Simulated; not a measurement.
# ZrO2: In on a Zr site, part 2 of 4

What does In on a Zr site do to the electrons of ZrO2? The defect is relaxed in a supercell and its densities are compared with the perfect crystal's.

DFT PBE, scalar-relativistic, plane waves, PAW.

## Step 3: Relaxing the defect cell

Atoms within 3.2 Å of the site are nudged at random by about 0.03 Å and given small starting moments, so that symmetry and spin can break.

input.yaml, as its differences from that of step 2:

```diff
@@ -6,3 +6,3 @@
   atoms:
-    - { symbol: Zr, position: [0.11825, 0.87565, 0.0336] }
+    - { symbol: In, position: [0.1242591549, 0.8840756043, 0.0353538247], spin: 0.5 }
     - { symbol: Zr, position: [0.11825, 0.37565, 0.5336] }
@@ -22,3 +22,3 @@
     - { symbol: Zr, position: [0.40795, 0.41535, 0.2836] }
-    - { symbol: O, position: [0.34655, 0.88245, 0.9849] }
+    - { symbol: O, position: [0.357715122, 0.891296507, 0.9941560733], spin: 0.5 }
     - { symbol: O, position: [0.34655, 0.38245, 0.4849] }
@@ -26,3 +26,3 @@
     - { symbol: O, position: [0.84655, 0.88245, 0.4849] }
-    - { symbol: O, position: [0.14755, 0.86165, 0.2651] }
+    - { symbol: O, position: [0.1458245339, 0.8556752862, 0.2623225651], spin: 0.5 }
     - { symbol: O, position: [0.14755, 0.36165, 0.7651] }
@@ -31,6 +31,6 @@
     - { symbol: O, position: [0.15345, 0.11755, 0.5151] }
-    - { symbol: O, position: [0.15345, 0.61755, 0.0151] }
+    - { symbol: O, position: [0.1533896511, 0.6177565746, 0.0117622224] }
     - { symbol: O, position: [0.65345, 0.61755, 0.5151] }
     - { symbol: O, position: [0.65345, 0.11755, 0.0151] }
-    - { symbol: O, position: [0.35245, 0.13835, 0.2349] }
+    - { symbol: O, position: [0.3520620694, 0.1416707374, 0.2347216733], spin: 0.5 }
     - { symbol: O, position: [0.35245, 0.63835, 0.7349] }
@@ -38,3 +38,3 @@
     - { symbol: O, position: [0.85245, 0.13835, 0.7349] }
-    - { symbol: O, position: [0.86895, 0.6611, 0.86155] }
+    - { symbol: O, position: [0.8680930348, 0.6580434796, 0.8611667473], spin: 0.5 }
     - { symbol: O, position: [0.86895, 0.1611, 0.36155] }
@@ -44,3 +44,3 @@
     - { symbol: O, position: [0.54955, 0.0074, 0.38845] }
-    - { symbol: O, position: [0.04955, 0.0074, 0.88845] }
+    - { symbol: O, position: [0.0495679199, 0.0100248375, 0.8941561255], spin: 0.5 }
     - { symbol: O, position: [0.04955, 0.5074, 0.38845] }
@@ -51,5 +51,7 @@
     - { symbol: O, position: [0.95045, 0.4926, 0.61155] }
-    - { symbol: O, position: [0.95045, 0.9926, 0.11155] }
+    - { symbol: O, position: [0.9491101756, 0.9921835991, 0.1049177151], spin: 0.5 }
     - { symbol: O, position: [0.45045, 0.9926, 0.61155] }
     - { symbol: O, position: [0.45045, 0.4926, 0.11155] }
+magnetization:
+  spin_polarized: true
 basis:
@@ -67,5 +69,10 @@
   stress: false
-  eigenvalues: true
+  eigenvalues: false
   bader: false
-  write_density: true
+  write_density: false
   volumetric_format: npy
+  populations: true
+relax:
+  adjacent_minimum: "off"
+  max_steps: 25
+  f_tol: 0.05
```

On the command line:

```sh
dft run input.yaml --threads 4 --pin off --max-ram 10240MiB --backend cpu --events-out ev --progress --plain --runs-dir out
```

The program printed:

```text
settings of this run that can trade accuracy for cost: output.eigenvalues: false. Do not mix this run's numbers with those of runs without the same settings; the input reference describes each key
Warning: RAYON_NUM_THREADS=4 ignored (pool sized by the plan → 4); use --threads N
Engine: dft, x86_64-unknown-linux-gnu
[... 1 set-up line as earlier in the session ...]
Pseudopotential: In, paw, valence charge 13, recommended cutoff 420 eV (normal), In.paw
[... 3 set-up lines as earlier in the session ...]
  parameter kappa = 0.804
  parameter beta = 0.06672455060314922
  exchange = pbe_x(kappa = kappa, mu = beta*pi^2/3)
  correlation = pbe_c(beta = beta)
Crystal: 48 atoms, lattice volume = 563.039 Å³
Basis set: ecut = 420 eV, 11017 PW (Γ), exchange–correlation on 120×120×128 points (8 copies of the dense FFT grid, shifted against one another)
Bands: 243, of which v1, the nominal top of the filled ones, is band 193 counted from 1 (192 counted from 0)
Symmetry: 1 space group operations
Space group: P1 (ITA 1), of the structure as read, at distance tolerance 8.3e-5 Å
Magnetic group: BNS 1.1 (UNI 1), of the structure as read, at distance tolerance 8.3e-5 Å
k-points: 8
Non-local potential: In, projectors of the file, l = 0: 2, l = 1: 2, l = 2: 2, l = 3: 2
Non-local potential: Zr, projectors of the file, l = 0: 3, l = 1: 2, l = 2: 2, l = 3: 2
Non-local potential: O, projectors of the file, l = 0: 2, l = 1: 2, l = 2: 1
PAW form: soft (Blöchl's): semilocal exchange-correlation on the pseudo side does not see the compensation charge
PAW one-centre angular grid: In, 590 points (default); XC on 64 Gauss nodes
PAW one-centre angular grid: Zr, 590 points (default); XC on 64 Gauss nodes
PAW one-centre angular grid: O, 110 points (default); XC on 64 Gauss nodes
Initial density: superposition of atomic densities (chi_scale 0.1, normalization cell, long waves kept (reshape's long-wave potential 0.09 eV rms))
Starting moments: Σ|m| = 3.5 μB on 7 of 48 sites
Initial wavefunctions: pseudopotential atomic-orbital guess
Functional: x = pbe(κ = 0.804, μ = 0.2195149727645171), c = pbe(β = 0.06672455060314922)
SCF iter   1: F=—  HF=-86582.951986 eV  |F-HF|=—  |Δ(HF+E_count)|=         —  Δρ=3.42e-2 (↑3.42e-2 ↓3.11e-2)  dr2=2.86e1  dr2_m=4.70e-1  M=1.000 μB ∫|m|=1.676 μB  β_m=0.30  ethr=3.10e-3  ⟨swp⟩=5.1  Hψ=14479  notcnv=0  defer=170
Mixer restart at iter 1: flushing history
preconditioner: auto → Kerker (q_TF=auto, 2.561 Å⁻¹)  [metal: Δε(μ)=0.011 eV  Ē_g=16.580 eV  σ=0.050 eV  W_gap=0.13  n_scr=160 (ndim 8)  ℏωp=29.5 eV  f_vac=0.000  D(μ)=13.11/eV (n_scr^D=82)]
spin=Collinear: Kerker preconditioning applied to the charge; magnetization (m = ρ↑ − ρ↓) channel mixes plain (no charge-response kernel on spin).
SCF iter   2: F=—  HF=-86582.550380 eV  |F-HF|=—  |Δ(HF+E_count)|=   4.02e-1  Δρ=2.29e-2 (↑2.28e-2 ↓2.29e-2)  dr2=1.39e1  dr2_m=2.94e-1  M=1.000 μB ∫|m|=1.472 μB  β_m=0.57  ethr=3.10e-3  ⟨swp⟩=2.0  Hψ=4583  notcnv=0  defer=697
SCF iter   3: F=—  HF=-86589.199008 eV  |F-HF|=—  |Δ(HF+E_count)|=    6.65e0  Δρ=9.96e-3 (↑8.17e-3 ↓9.96e-3)  dr2=2.32e0  dr2_m=6.38e-2  M=1.000 μB ∫|m|=1.228 μB  β_m=0.73  ethr=3.10e-3  ⟨swp⟩=2.2  Hψ=5637  notcnv=0  defer=697
SCF iter   4: F=—  HF=-86589.687582 eV  |F-HF|=—  |Δ(HF+E_count)|=   4.89e-1  Δρ=6.35e-3 (↑4.58e-3 ↓6.35e-3)  dr2=5.40e-1  dr2_m=5.12e-2  M=0.671 μB ∫|m|=0.877 μB  β_m=0.87  ethr=6.03e-4  ⟨swp⟩=2.2  Hψ=6597  notcnv=0  defer=694
SCF iter   5: F=—  HF=-86589.886245 eV  |F-HF|=—  |Δ(HF+E_count)|=   1.99e-1  Δρ=3.18e-3 (↑2.96e-3 ↓3.18e-3)  dr2=2.11e-1  dr2_m=2.32e-3  M=0.736 μB ∫|m|=0.867 μB  β_m=0.85  ethr=1.40e-4  ⟨swp⟩=2.0  Hψ=5952  notcnv=0  defer=694
SCF iter   6: F=—  HF=-86589.890611 eV  |F-HF|=—  |Δ(HF+E_count)|=         —  Δρ=2.00e-3 (↑1.70e-3 ↓2.00e-3)  dr2=8.20e-2  dr2_m=1.40e-3  M=0.607 μB ∫|m|=0.731 μB  β_m=0.85  ethr=5.47e-5  ⟨swp⟩=2.0  Hψ=5885  notcnv=0  defer=694
Mixer restart at iter 6: flushing history
SCF iter   7: F=—  HF=-86589.900913 eV  |F-HF|=—  |Δ(HF+E_count)|=   1.03e-2  Δρ=2.44e-3 (↑1.79e-3 ↓2.44e-3)  dr2=9.08e-2  dr2_m=1.43e-3  M=0.662 μB ∫|m|=0.768 μB  β_m=0.66  ethr=2.13e-5  ⟨swp⟩=2.0  Hψ=6021  notcnv=0  defer=694
SCF iter   8: F=—  HF=-86589.889279 eV  |F-HF|=—  |Δ(HF+E_count)|=   1.16e-2  Δρ=5.80e-4 (↑4.43e-4 ↓5.80e-4)  dr2=9.32e-3  dr2_m=2.32e-4  M=0.647 μB ∫|m|=0.755 μB  β_m=0.83  ethr=2.13e-5  ⟨swp⟩=2.1  Hψ=5767  notcnv=0  defer=690
SCF iter   9: F=—  HF=-86589.893014 eV  |F-HF|=—  |Δ(HF+E_count)|=   3.73e-3  Δρ=5.42e-4 (↑4.57e-4 ↓5.42e-4)  dr2=5.66e-3  dr2_m=7.96e-5  M=0.665 μB ∫|m|=0.769 μB  β_m=0.72  ethr=2.42e-6  ⟨swp⟩=2.0  Hψ=5887  notcnv=0  defer=690
SCF iter  10: F=—  HF=-86589.892554 eV  |F-HF|=—  |Δ(HF+E_count)|=   4.59e-4  Δρ=2.08e-4 (↑1.84e-4 ↓2.08e-4)  dr2=8.16e-4  dr2_m=8.67e-5  M=0.679 μB ∫|m|=0.781 μB  β_m=0.84  ethr=1.47e-6  ⟨swp⟩=2.1  Hψ=5788  notcnv=0  defer=686
SCF iter  11: F=—  HF=-86589.892659 eV  |F-HF|=—  |Δ(HF+E_count)|=   1.05e-4  Δρ=1.43e-4 (↑9.17e-5 ↓1.43e-4)  dr2=2.40e-4  dr2_m=1.65e-5  M=0.674 μB ∫|m|=0.780 μB  β_m=0.82  ethr=2.12e-7  ⟨swp⟩=2.0  Hψ=5768  notcnv=0  defer=686
SCF iter  12: F=—  HF=-86589.892687 eV  |F-HF|=—  |Δ(HF+E_count)|=   2.78e-5  Δρ=8.10e-5 (↑5.77e-5 ↓8.10e-5)  dr2=8.52e-5  dr2_m=7.89e-6  M=0.676 μB ∫|m|=0.782 μB  β_m=0.83  ethr=6.24e-8  ⟨swp⟩=2.0  Hψ=6003  notcnv=0  defer=686
SCF iter  13: F=—  HF=-86589.892691 eV  |F-HF|=—  |Δ(HF+E_count)|=   4.18e-6  Δρ=5.18e-5 (↑2.66e-5 ↓5.18e-5)  dr2=2.23e-5  dr2_m=4.42e-6  M=0.674 μB ∫|m|=0.780 μB  β_m=0.91  ethr=2.21e-8  ⟨swp⟩=2.0  Hψ=5668  notcnv=0  defer=686
SCF iter  14: F=—  HF=-86589.892693 eV  |F-HF|=—  |Δ(HF+E_count)|=   1.56e-6  Δρ=2.80e-5 (↑1.64e-5 ↓2.80e-5)  dr2=9.38e-6  dr2_m=8.20e-7  M=0.673 μB ∫|m|=0.779 μB  β_m=0.87  ethr=5.80e-9  ⟨swp⟩=2.0  Hψ=5892  notcnv=0  defer=686
SCF iter  15: F=—  HF=-86589.892692 eV  |F-HF|=—  |Δ(HF+E_count)|=   6.28e-7  Δρ=2.13e-5 (↑8.15e-6 ↓2.13e-5)  dr2=4.02e-6  dr2_m=4.70e-7  M=0.673 μB ∫|m|=0.779 μB  β_m=0.88  ethr=2.44e-9  ⟨swp⟩=1.0  Hψ=9778  notcnv=0
SCF iter  16: F=-86589.892691 eV  HF=-86589.892692 eV  |F-HF|=8.50e-7  |Δ(HF+E_count)|=   2.38e-7  Δρ=1.09e-5 (↑3.89e-6 ↓1.09e-5)  dr2=1.20e-6  dr2_m=1.44e-7  M=0.672 μB ∫|m|=0.778 μB  ethr=1.04e-9  ⟨swp⟩=2.0  Hψ=6070  notcnv=0
SCF 1 converged in 16 iterations: F = -86589.892691 eV  dr2 = 1.20e-6
relax step   1: F+E_penalty+E_count = -86589.89269104 eV  Δ(F+E_penalty+E_count) = +0.000e0 eV  max|allowed force component| = 2.074e0 eV/Å  Δτ_max = 0.0000 Å  (16 SCF iters, dr2 threshold 6.25e-5 eV, accepted)
[... 25 lines left out ...]
relax step   2: F+E_penalty+E_count = -86590.31507964 eV  Δ(F+E_penalty+E_count) = -4.224e-1 eV  max|allowed force component| = 4.019e-1 eV/Å  Δτ_max = 0.1080 Å  (13 SCF iters, dr2 threshold 1.00e-4 eV, accepted)
[... 13 lines left out ...]
relax step   3: F+E_penalty+E_count = -86590.40050315 eV  Δ(F+E_penalty+E_count) = -8.542e-2 eV  max|allowed force component| = 1.827e-1 eV/Å  Δτ_max = 0.0614 Å  (9 SCF iters, dr2 threshold 1.01e-5 eV, accepted)
[... 17 lines left out ...]
relax step   4: F+E_penalty+E_count = -86590.41026102 eV  Δ(F+E_penalty+E_count) = -9.758e-3 eV  max|allowed force component| = 3.805e-2 eV/Å  Δτ_max = 0.0225 Å  (12 SCF iters, accepted)
SCF converged after 12 iterations
Magnetization: 0.0002 μB (192.5001 up, 192.4999 down)
Absolute magnetization: 0.0003 μB (∫|ρ↑−ρ↓|, with the PAW one-centre terms)
Spin contamination: 0.0000 ħ² per cell (⟨S²⟩ above its minimum at these occupations)
Per-site moments (μB) at R_I (Å): [(-7.505837024862154e-8, 0.86757558470056), (-6.217512039286157e-7, 0.847281271484743), (-7.979893896080995e-7, 0.8476658556445898), (-6.057477319784364e-7, 0.8462845950002267), (-7.424306461741697e-7, 0.836825636895152), (-7.666673609286944e-7, 0.846964003385685), (-8.09222641851428e-7, 0.8298057966547483), (-7.017263721324294e-7, 0.8544553242481555), (-4.997166735598435e-7, 0.8476040914883811), (-9.424833966308243e-7, 0.8484222970173999), (-4.645562329865155e-7, 0.846169858829269), (-1.2187057899032037e-6, 0.8468285692251759), (-5.55953904543745e-7, 0.8475261510455722), (-1.0937641458960898e-6, 0.8364638729579637), (-5.197901697798569e-7, 0.8514725501954606), (-9.172935516680078e-7, 0.8453316613755502), (1.2135075366076402e-6, 0.8899612060485897), (1.3271632558971597e-6, 0.8815685411302404), (9.184597028858599e-7, 0.8840563962371989), (1.4545870641174194e-6, 0.8876846222738705), (1.9103284194761554e-6, 0.8741929006427224), (1.7081176007508307e-6, 0.8820874793514), (7.816954545056938e-7, 0.8914277939538405), (1.4580900388013954e-6, 0.888397051503938), (9.96944841133487e-7, 0.8831596773800806), (1.5413059388249465e-6, 0.8713655000524251), (9.450590212356637e-7, 0.8867887179842007), (8.504802406873981e-7, 0.8877438206664028), (9.160503460071864e-7, 0.8749831553960502), (7.881580081928604e-7, 0.8838379002234281), (1.0766245600412316e-6, 0.8858935854749175), (2.0070663892739116e-6, 0.8831273982846864), (1.7016459986295172e-5, 0.836825636895152), (1.2163295745524465e-5, 0.847281271484743), (1.3902903310530105e-5, 0.8476658556445898), (9.568490213244421e-6, 0.8462845950002267), (1.3316016798496893e-5, 0.8486064472351011), (1.1872041361301939e-5, 0.846964003385685), (1.713253345633537e-5, 0.8298057966547483), (1.0380064977766561e-5, 0.8523251037107031), (8.146584243804223e-6, 0.8476040914883811), (1.9117614770884065e-5, 0.8484222970173999), (7.215614245218455e-6, 0.846169858829269), (2.1780871026176883e-5, 0.848154480826706), (8.112344677573526e-6, 0.8475261510455722), (2.4266235728019388e-5, 0.8364638729579637), (7.710379434000733e-6, 0.8514725501954606), (1.547557992652421e-5, 0.8453316613755502)]
Free energy (F): -86590.410261 eV
Harris-Foulkes:  -86590.410261 eV  (|F-HF|=6.53e-9)
Internal energy: -86590.397130 eV  (E = F + TS)
E sigma→0 (E₀):  -86590.403696 eV
Entropy (-TS):   -0.013131 eV (-0.274 meV/atom)
Fermi energy:    10.249234 eV
--- Per-component energies (eV) ---
  E_band       = -1355.881359
  E_kinetic    = 10915.953499
  E_local      = -20662.842101  (includes V_loc(G=0)·N_el)
  E_nonlocal   = 3040.816603
  E_hartree    = 7005.909267
  E_xc         = -5038.389698
  E_vxc        = -6024.875509  (∫ρ·V_xc dr)
  E_paw        = -53512.717970  (= ΣΔE_a)
  E_vpaw       = -2636.831299  (= ΣTr[D̂ρ^β])
  E_aug_tail   = 0.079585  (compensation charges beyond the density's cutoff)
  E_ewald      = -28339.206316
  E_smearing   = -0.013131  (= −TS)
  E_closure    = -0.000000  (closes the sum)
  Σ components = -86590.410261   (vs F -86590.410261, Δ=0.00e0)
--- Forces (eV/Å), atoms counted from 1 ---
  atom   1  In     0.01685253     0.03555218     0.01029098
  atom   2  Zr    -0.01284471     0.00504523    -0.00981626
  atom   3  Zr    -0.02092698    -0.00879688     0.02254803
  atom   4  Zr    -0.01490549    -0.00636563    -0.01406188
  atom   5  Zr     0.03338052     0.00646283     0.00585262
  atom   6  Zr     0.02179271     0.00523595    -0.01037361
  atom   7  Zr     0.03248687     0.02417328    -0.03300910
  atom   8  Zr     0.02222402     0.00171649     0.03788032
  atom   9  Zr     0.01659320    -0.02539043     0.00064663
  atom  10  Zr    -0.00192449     0.02075995     0.00599760
  atom  11  Zr     0.03253887     0.00309944     0.00555888
  atom  12  Zr    -0.01612834     0.00117654    -0.00108849
  atom  13  Zr    -0.02453565     0.01352480    -0.00963212
  atom  14  Zr    -0.03804591    -0.02597770    -0.01386245
  atom  15  Zr    -0.01003082    -0.01064520     0.00787710
  atom  16  Zr    -0.01307542     0.01782818     0.01278240
  atom  17  O      0.01559203    -0.01669653     0.02605998
  atom  18  O      0.00285633     0.00798964     0.00309411
  atom  19  O     -0.00320724     0.00369679    -0.01298056
  atom  20  O     -0.00517012     0.01252929     0.00527541
  atom  21  O     -0.00184741     0.00823961    -0.00671925
  atom  22  O      0.00134803    -0.00467588     0.00708395
  atom  23  O     -0.01237212    -0.00205630    -0.00554021
  atom  24  O     -0.01552173     0.00729565    -0.00307890
  atom  25  O     -0.00726941    -0.00771145     0.00583253
  atom  26  O     -0.00152981    -0.00910591    -0.00951363
  atom  27  O     -0.00454057    -0.00934399     0.00108138
  atom  28  O     -0.00819193     0.00636885    -0.00783453
  atom  29  O      0.00040966    -0.00721536    -0.01185953
  atom  30  O      0.00139439    -0.00671933     0.00083840
  atom  31  O      0.00189960    -0.00873565    -0.00367173
  atom  32  O     -0.00469240    -0.00003015     0.00310318
  atom  33  O     -0.00212945     0.00846626    -0.00722403
  atom  34  O      0.00657547     0.01042847     0.00229549
  atom  35  O      0.01128503    -0.00039862     0.00158194
  atom  36  O      0.01278198    -0.00186813     0.00086717
  atom  37  O     -0.00802913     0.00210955    -0.00905064
  atom  38  O     -0.00563579     0.01157379     0.00543007
  atom  39  O     -0.03443999    -0.02694289    -0.00162255
  atom  40  O     -0.00405131     0.00881541    -0.00203874
  atom  41  O     -0.00898466    -0.00202011    -0.00882555
  atom  42  O      0.01440218    -0.01994693    -0.00571175
  atom  43  O     -0.01046059    -0.00475764     0.00610753
  atom  44  O      0.01196342    -0.01387705    -0.00581835
  atom  45  O     -0.00862081    -0.01797401     0.00224812
  atom  46  O      0.02417659     0.01824574     0.00000576
  atom  47  O      0.00863884    -0.00187982     0.00197278
  atom  48  O      0.00989950    -0.00120094     0.01102037
  max |Σ_I F_I| component: 2.05e-5 eV/Å
--- Relaxed structure (4 steps of the walk, 4 accepted, 0 SCFs on fresh bases) ---
  F+E_penalty+E_count = -86590.41026102 eV   max|allowed force component| = 3.805e-2 eV/Å
  atoms:
    - { symbol: In, position: [0.12109717182923778, 0.8816644663435805, 0.03359444519322108] }
    - { symbol: Zr, position: [0.11927843036463262, 0.3752123386975066, 0.5328088188030654] }
    - { symbol: Zr, position: [0.618361693672037, 0.37370316644280327, 0.03447852582013994] }
    - { symbol: Zr, position: [0.6190319769709782, 0.8750535315461796, 0.5354088242639066] }
    - { symbol: Zr, position: [0.5933886820383033, 0.5845927552834761, 0.717650972394593] }
    - { symbol: Zr, position: [0.589882535620154, 0.08313527046374, 0.2158762168810639] }
    - { symbol: Zr, position: [0.08920028758313478, 0.08485752076657399, 0.7143857953973245] }
    - { symbol: Zr, position: [0.09118285132029606, 0.5873995214768987, 0.21398629180581916] }
    - { symbol: Zr, position: [0.3809737039808468, 0.12465904979372752, 0.4649245235426855] }
    - { symbol: Zr, position: [0.38062639673018744, 0.624625231978017, 0.9658694085933329] }
    - { symbol: Zr, position: [0.8821466419725791, 0.6260491584213302, 0.46506619567982477] }
    - { symbol: Zr, position: [0.8810680719726572, 0.1276569056507437, 0.9656882012147238] }
    - { symbol: Zr, position: [0.9111903150051875, 0.4178212795578858, 0.784200986690555] }
    - { symbol: Zr, position: [0.9110123803678862, 0.9159047197316095, 0.2833845814692135] }
    - { symbol: Zr, position: [0.40884162056987206, 0.9146507265388071, 0.7850886553722111] }
    - { symbol: Zr, position: [0.41090734965392944, 0.41660935411309874, 0.2854506468292009] }
    - { symbol: O, position: [0.3498999266507982, 0.8795437521447358, 0.9843689697563409] }
    - { symbol: O, position: [0.3461149824089518, 0.382245960755594, 0.4846226176832802] }
    - { symbol: O, position: [0.8448734628719905, 0.38071916141222073, 0.9846210979169572] }
    - { symbol: O, position: [0.8452013154636004, 0.8811711713396915, 0.4835422894011365] }
    - { symbol: O, position: [0.14962768408655397, 0.8626215639478867, 0.2708537124940692] }
    - { symbol: O, position: [0.14711536460729316, 0.3605241757260559, 0.763061257506281] }
    - { symbol: O, position: [0.6505615724397452, 0.36238523332696465, 0.26667783546923396] }
    - { symbol: O, position: [0.6464738708942903, 0.8613443579117697, 0.7661355927681157] }
    - { symbol: O, position: [0.15504915500258823, 0.11942767307095728, 0.5148889000160094] }
    - { symbol: O, position: [0.15656193779282881, 0.6076268695469466, 0.015670882555381183] }
    - { symbol: O, position: [0.6556574263274766, 0.6192074029626299, 0.5161791232706802] }
    - { symbol: O, position: [0.653289558337148, 0.11869589260952096, 0.015664113880548336] }
    - { symbol: O, position: [0.36110301132313755, 0.14473959756568958, 0.2390516656864984] }
    - { symbol: O, position: [0.3527996980480322, 0.6381642542998551, 0.7338933029732935] }
    - { symbol: O, position: [0.8525083976115974, 0.6386834661800953, 0.23313392716958423] }
    - { symbol: O, position: [0.8499254416846643, 0.14052072782784425, 0.7316870314477295] }
    - { symbol: O, position: [0.8639888312255278, 0.6557737894562734, 0.8630148574960861] }
    - { symbol: O, position: [0.8672567317580007, 0.1625910383965472, 0.36565429089653656] }
    - { symbol: O, position: [0.36659229725283005, 0.16180319105538804, 0.8639575936989594] }
    - { symbol: O, position: [0.3680635736065426, 0.6628159764825019, 0.36541635475875606] }
    - { symbol: O, position: [0.5463229774031342, 0.5011248303294787, 0.8853055407129284] }
    - { symbol: O, position: [0.5490776267613574, 0.0026724460814025464, 0.38680339095342975] }
    - { symbol: O, position: [0.041341252444283896, 0.007774199611653043, 0.8799043167564733] }
    - { symbol: O, position: [0.04934852814473323, 0.504901949431194, 0.38552731654558836] }
    - { symbol: O, position: [0.6324051227495203, 0.33729743358672126, 0.6347765176078392] }
    - { symbol: O, position: [0.6325716046893484, 0.8363083831706661, 0.13759899790958058] }
    - { symbol: O, position: [0.13275097267307462, 0.8383327169419263, 0.6359542919133117] }
    - { symbol: O, position: [0.13365115830109486, 0.3379155995397418, 0.13795032642627778] }
    - { symbol: O, position: [0.9526953887256094, 0.49722949168988695, 0.6128361709425337] }
    - { symbol: O, position: [0.9463520949055044, 1.0029376802043093, 0.11690339967165797] }
    - { symbol: O, position: [0.45228528582093896, 0.9973656656596133, 0.615008229435662] }
    - { symbol: O, position: [0.4531652999358843, 0.4959159766282596, 0.11487994102835832] }
--- Löwdin populations: 48 sites ---
  site symbol       q [e]    m [muB]
     0     In     11.9061    -0.0000
     1     Zr     10.5632    -0.0000
     2     Zr     10.5656    -0.0000
     3     Zr     10.5648    -0.0000
     4     Zr     10.5634    -0.0000
     5     Zr     10.5457    -0.0000
     6     Zr     10.5672    -0.0000
     7     Zr     10.5463    -0.0000
     8     Zr     10.5494    -0.0000
     9     Zr     10.5556    -0.0000
    10     Zr     10.5628    -0.0000
    11     Zr     10.5552    -0.0000
    12     Zr     10.5563    -0.0000
    13     Zr     10.5591    -0.0000
    14     Zr     10.5569    -0.0000
    15     Zr     10.5614    -0.0000
    16      O      6.6993     0.0000
    17      O      6.6887     0.0000
    18      O      6.6846     0.0000
    19      O      6.6881     0.0000
    20      O      6.7052     0.0000
    21      O      6.6845     0.0000
    22      O      6.6885     0.0000
    23      O      6.6881     0.0000
    24      O      6.6865     0.0000
    25      O      6.6882     0.0000
    26      O      6.6881     0.0000
    27      O      6.6861     0.0000
    28      O      6.6858     0.0000
    29      O      6.6898     0.0000
    30      O      6.6855     0.0000
    31      O      6.6876     0.0000
    32      O      6.6520     0.0000
    33      O      6.6272     0.0000
    34      O      6.6312     0.0000
    35      O      6.6319     0.0000
    36      O      6.6300     0.0000
    37      O      6.6239     0.0000
    38      O      6.6489     0.0000
    39      O      6.6347     0.0000
    40      O      6.6320     0.0000
    41      O      6.6276     0.0000
    42      O      6.6292     0.0000
    43      O      6.6236     0.0000
    44      O      6.6274     0.0000
    45      O      6.6366     0.0000
    46      O      6.6337     0.0000
    47      O      6.6291     0.0000
  spilling = 0.004097 (of n_electrons = 385.000000)
settings of this run that can trade accuracy for cost: output.eigenvalues: false. Do not mix this run's numbers with those of runs without the same settings; the input reference describes each key
```

Run time: 2 min. Hardware: 4 threads of AMD EPYC 9R45 (Zen 5), shared host; peak memory 3.9 GiB.

| step | energy from step 1 (eV) | largest force component (eV/Å) |
| --- | --- | --- |
| 1 | 0.000 | 2.074 |
| 2 | -0.422 | 0.402 |
| 3 | -0.508 | 0.183 |
| 4 | -0.518 | 0.038 |

(Continued in part 3 of 4.)
